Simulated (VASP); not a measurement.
# TbN under changes of volume

One of the cells (15.305 Å³/atom); the others are scaled copies at fixed shape and fractional positions:

```xyz
2
Lattice="0.0000 2.4828 2.4828 2.4828 0.0000 2.4828 2.4828 2.4828 0.0000" Properties=species:S:1:pos:R:3 pbc="T T T"
Tb    0.0000    0.0000    0.0000
N     2.4828    2.4828    2.4828
```

- Program: VASP 6.6.1
- Functional: PBE
- Potentials or basis: VASP PAW PBE potentials, release 64 (Tb, N)
- Cutoff: 520 eV
- k mesh: 9 × 9 × 9
- Occupations: fermi-dirac, width 0.05 eV
- Spin: collinear spin, ferromagnetic start
- Starting moments: [6.0, 0.0] μB

```csv
volume (Å³/atom),energy over the lowest point (meV/atom),pressure (GPa),moment (μB per cell)
14.105,?,?,?
14.405,4.81,3.9,6.05
14.705,0.00,0.8,6.04
15.305,6.62,-4.6,6.04
15.605,17.04,-6.9,6.03
15.906,31.48,-8.9,6.03
```

Q: What does the run at 14.105 Å³/atom give?

A: Energy over the lowest point 15.82 meV/atom; pressure 7.4 GPa; moment 6.06 μB per cell.

Worked out: A Birch-Murnaghan fit of order 3 (a polynomial in V^(-2/3)) to the other rows has its minimum at 14.81 Å³/atom with B0 = V·E''(V) = 143 GPa and B' = 4.4. It gives 15.93 meV/atom at 14.105 Å³/atom, against the run's 15.82, and -dE/dV = 7.7 GPa, against 7.4. A straight line through the other rows of the moment, of slope -0.0124 μB per Å³/atom, extrapolates to 6.05 μB, against the run's 6.06.

Energies are extrapolated to zero smearing.

Caveats: the magnetic or orbital state may not be the lowest; without U or exact exchange the f levels are misplaced, which can close gaps and shift moments and volumes.

Timing: 6 timed runs behind this (PBE equation of state; inputs of 2 atoms) needed 3 to 7.2 min of wall time each (median 4 min), on one MPI rank of Intel Xeon Platinum 8488C (Sapphire Rapids). Launch command: `mpirun -np 1 vasp_std > vasp.out`. The hosts were shared with other jobs.
